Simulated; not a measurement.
Does relaxation matter for the field gradients of CaMgAsO4F?

Start: a COD entry, taken as it stands.

```
Ca Mg As O F
1.0
     3.34400   -4.47200    0.00000
     3.34400    4.47200    0.00000
    -2.76993    0.00000    6.47716
Ca Mg As O F
2 2 2 8 2
Direct
  0.32920 0.66580 0.76080
  0.66580 0.32920 0.26080
  0.99900 0.00500 0.50000
  0.00500 0.99900 0.00000
  0.67930 0.32070 0.75000
  0.32070 0.67930 0.25000
  0.74700 0.62500 0.92400
  0.62500 0.74700 0.42400
  0.10400 0.67000 0.37400
  0.67000 0.10400 0.87400
  0.90300 0.32900 0.61800
  0.32900 0.90300 0.11800
  0.39500 0.26300 0.57800
  0.26300 0.39500 0.07800
  0.09400 0.92800 0.75300
  0.92800 0.09400 0.25300
```

Sites (sets of like atoms) are named by element and the number of their first atom in this list.

Level of theory: DFT, PBE, plane waves and PAW, scalar-relativistic, 420 eV cutoff, Γ-centred 5×5×4 k-points, Fermi–Dirac smearing 0.02 eV.

The largest force at the start is 2.3 eV/Å. Relaxing the ions at fixed cell moves them by 0.094 Å at most (atom 1, Ca) and 0.051 Å rms. End positions:

```
CELL_PARAMETERS angstrom
3.34400 -4.47200 0.00000
3.34400 4.47200 0.00000
-2.76993 0.00000 6.47716
ATOMIC_POSITIONS crystal
Ca 0.33734 0.66981 0.75103
Ca 0.66981 0.33734 0.25103
Mg 0.00355 0.00354 0.50096
Mg 0.00354 0.00355 0.00096
As 0.68272 0.32438 0.75097
As 0.32438 0.68272 0.25097
O 0.74338 0.62002 0.92825
O 0.62002 0.74338 0.42825
O 0.10116 0.67318 0.38102
O 0.67318 0.10116 0.88102
O 0.90594 0.33393 0.62092
O 0.33393 0.90594 0.12092
O 0.38710 0.26374 0.57368
O 0.26374 0.38710 0.07368
F 0.08689 0.92031 0.75098
F 0.92031 0.08689 0.25098
```

| site | atom | moved (Å) | first shell before | first shell after | V_zz before (10²¹ V/m²) | η before |
| --- | --- | --- | --- | --- | --- | --- |
| Ca | 1 | 0.094 | 1 F at 2.23 Å, 6 O at 2.38–2.73 Å; also 1 O at 3.01 Å | 1 F at 2.24 Å, 6 O at 2.40–2.64 Å | 4.63 | 0.27 |
| Mg | 3 | 0.029 | 2 F at 1.90–1.92 Å, 4 O at 2.03–2.17 Å | 2 F at 1.91 Å, 4 O at 2.08–2.11 Å | -1.27 | 0.57 |
| As | 5 | 0.022 | 4 O at 1.65–1.72 Å | 4 O at 1.71 Å | -5.22 | 0.52 |
| O7 | 7 | 0.049 | 1 As at 1.72 Å, 1 Mg at 2.03 Å, angle 137°; also 1 Ca at 2.44 Å | 1 As at 1.71 Å, 1 Mg at 2.08 Å, angle 134°; also 1 Ca at 2.44 Å | 12.42 | 0.08 |
| O9 | 9 | 0.056 | 1 As at 1.65 Å, 1 Mg at 2.17 Å; also 1 Ca at 2.44 Å | 1 As at 1.71 Å, 1 Mg at 2.11 Å; also 2 Ca at 2.40–2.64 Å | 11.69 | 0.03 |
| O11 | 11 | 0.028 | 1 As at 1.72 Å, 1 Mg at 2.07 Å; also 2 Ca at 2.38–2.55 Å | 1 As at 1.71 Å, 1 Mg at 2.11 Å; also 2 Ca at 2.40–2.64 Å | 12.01 | 0.05 |
| O13 | 13 | 0.049 | 1 As at 1.65 Å, 1 Mg at 2.13 Å, angle 136°; also 1 Ca at 2.49 Å | 1 As at 1.71 Å, 1 Mg at 2.08 Å, angle 134°; also 1 Ca at 2.44 Å | 11.12 | 0.05 |
| F | 15 | 0.046 | 2 Mg at 1.90–1.92 Å, 1 Ca at 2.23 Å | 2 Mg at 1.91 Å, 1 Ca at 2.24 Å | -3.78 | 0.56 |

Q: How do the gradients change?

A: 

```
site  atom  V_zz after  η after  change of V_zz
  Ca     1        4.74     0.21           +0.11
  Mg     3       -1.30     0.43           -0.03
  As     5        1.37     0.67               –
  O7     7       12.37     0.03           -0.05
  O9     9       12.57     0.04           +0.88
 O11    11       12.57     0.04           +0.56
 O13    13       12.37     0.03           +1.25
   F    15       -3.76     0.56           +0.02
```

The largest change of V_zz along a kept axis is on O13, from 11.12 to 12.37. The whole tensor moves most on As, by 4.61 along its most changed direction. In per cent, |V_zz| changes by +2 on Ca, +2 on Mg, 0 to +11 on O, -1 on F (all sites that start above 0.5, bar those whose gradient vanishes or changes sign or whose main axis turns by over 40°). On As the largest principal value lies along another axis in the second run, so the two V_zz can't be compared directly.

Time and hardware: of two timed runs behind this (inputs of 16 atoms), the shorter needed 63 s of wall time and the longer 3.8 min, on one thread of Arm Neoverse V2. Launch command: `dft run input.yaml --threads 1 --pin off --max-ram 3072MiB --backend cpu --events-out ev --progress --plain --runs-dir out`. The hosts were shared, and the program was a development build.
